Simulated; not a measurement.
SnIr: frozen-core PAW against all-electron methods

```yaml
crystal:
  lattice:
    - [3.94020, 0.00000, 0.00000]
    - [-1.97010, 3.41231, 0.00000]
    - [0.00000, 0.00000, 5.63000]
  atoms:
    - { symbol: Sn, position: [0.33333, 0.66667, 0.25000] }
    - { symbol: Sn, position: [0.66667, 0.33333, 0.75000] }
    - { symbol: Ir, position: [0.00000, 0.00000, 0.00000] }
    - { symbol: Ir, position: [0.00000, 0.00000, 0.50000] }
```

Atom numbers follow the list: Sn1, Sn2, Ir3, Ir4.

The cell is COD entry 1538816, as deposited and not checked against the literature; nothing was relaxed. It differs from other determinations. The listed cell was then made from it by scaling, straining or moving an atom.

No spin–orbit coupling, which matters for the heavy atoms here.

Methods: DFT, PBEsol, PAW with the program's default frozen-core files, scalar-relativistic; DFT, PBEsol, all-electron LAPW, scalar-relativistic.

For PAW: a Γ-centred 11×11×7 k mesh, Fermi–Dirac smearing of 0.05 eV, cutoff 420 eV, no spin polarisation; the PAW files were made with PBE, and the program remakes their frozen cores for this functional. LAPW targets a basis error of 1 meV/atom. The runs share mesh, smearing and spin set-up. Plane-wave (PAW) pressures include the program's estimate of the Pulay term.

Stress and pressure are positive in compression.

The change that made this cell: equal xx and yy strain of -1 %.

PAW results:

```csv
quantity,PAW
pressure (GPa),2.27
stress xx (GPa),3.04
stress zz (GPa),0.73
```

Q: What does full-potential LAPW give for the same quantities?

A: 
```json
{"quantity": "pressure (GPa)", "LAPW": "2.22"}
{"quantity": "stress xx (GPa)", "LAPW": "2.99"}
{"quantity": "stress zz (GPa)", "LAPW": "0.69"}
```

Of two timed runs behind this (inputs of 4 atoms), the shorter took 12 s of wall time and the longer 2.2 min, on one thread of Arm Neoverse V2. Launch command: `dft run input.yaml --threads 1 --pin off --max-ram 4096MiB --backend cpu --events-out ev --progress --plain --runs-dir out`. The hosts were shared with other jobs. The program was a development build.
